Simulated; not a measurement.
NbAs2:

```
Nb As
1.0
     4.67850   -1.69115    0.00000
     4.67850    1.69115    0.00000
    -3.83223    0.00000    6.78449
Nb As
2 4
Direct
  0.15560 0.15560 0.69560
  0.84440 0.84440 0.30440
  0.41720 0.39320 0.60720
  0.60680 0.58280 0.39280
  0.79310 0.92710 0.97430
  0.07290 0.20690 0.02570
```

| Quantity | Value |
| --- | --- |
| Program | unnamed code |
| Task | single point |
| Functional | PBE |
| Potentials or basis | built-in PAW |
| Cutoff | 420 eV (not typed: the program's choice for these potentials) |
| k mesh | 9 × 9 × 4 |
| Occupations | fermi-dirac, width 0.05 eV |
| Spin | no spin polarisation |

On this cell: pressure 4.8 GPa; largest force 1.050 eV/Å; band gap on the k mesh none (metal or under the smearing width).

The same run follows on a disturbed copy (atoms moved at random, drawn with an rms of 0.05 Å):

```
Nb As
1.0
     4.67850   -1.69115    0.00000
     4.67850    1.69115    0.00000
    -3.83223    0.00000    6.78449
Nb As
2 4
Direct
  0.14993 0.14901 0.68689
  0.84721 0.84652 0.30416
  0.40703 0.39506 0.60307
  0.61337 0.57495 0.38917
  0.78414 0.92178 0.97475
  0.06668 0.21606 0.03049
```

Problem. What does the disturbed cell give?

Solution. The energy (extrapolated to zero smearing) moves by +18.7 meV/atom; pressure 5.5 GPa; largest force 1.541 eV/Å; band gap on the k mesh none (metal or under the smearing width).

Forces on the atoms (eV/Å):
```
Nb   0.243  0.608  0.814
Nb  -0.679  0.844  0.224
As  -0.050  0.173  0.142
As   0.310  0.591 -0.046
As   0.557 -0.925 -0.386
As  -0.381 -1.292 -0.748
```

Stress tensor (GPa, compression positive):
```
4.18 0.98 0.99
0.98 4.55 0.25
0.99 0.25 7.68
```

Caveats: forces of over 1 eV/Å show positions far from the minimum, so gaps and moduli don't describe the material at rest (some runs).

Run times: of two timed runs behind this (PBE single point; inputs of 6 atoms), the shorter needed 15 s of wall time and the longer 23 s, on 2 threads of Intel Xeon Platinum 8581C (Emerald Rapids). Launch command: `dft run input.yaml --threads 2 --pin off --max-ram 5120MiB --backend cpu --events-out ev --progress --plain --runs-dir out`. The hosts were shared with other jobs. The program was a development build.
